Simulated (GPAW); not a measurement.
Ge: equation of state with optB88-vdW

Ge:

```
Ge
1.0
     0.00000    2.82891    2.82891
     2.82891    0.00000    2.82891
     2.82891    2.82891    0.00000
Ge
2
Direct
  0.25000 0.25000 0.25000
  0.00000 0.00000 0.00000
```

| Item | Value |
| --- | --- |
| Program | GPAW 26.7.0 |
| Task | equation of state |
| Functional | optB88-vdW |
| Potentials or basis | GPAW PAW data sets (gpaw-data 1.2.1) |
| Cutoff | 600 eV |
| Basis | pw |
| k mesh | 8 × 8 × 8 |
| Occupations | fermi-dirac, width 0.05 eV |
| Spin | no spin polarisation |

```
Equilibrium volume : 24.07 Å³/atom (rough: see the caveat)
Bulk modulus       : 57 GPa (rough)
```

Energy against volume, from the lowest point:
| volume (Å³/atom) | energy (meV/atom) |
| --- | --- |
| 21.281 | 74.12 |
| 21.733 | 49.76 |
| 22.186 | 30.99 |
| 22.639 | 17.14 |
| 23.092 | 7.65 |
| 23.545 | 2.14 |
| 23.997 | 0.00 |

Wall time 54 s on 1 thread of Arm Neoverse V2 (shared host), peak memory 0.18 GiB.

Caveat: the minimum lies near or beyond the end of the volumes run; the PAW data sets were made with another functional, which shifts forces and pressure a little.
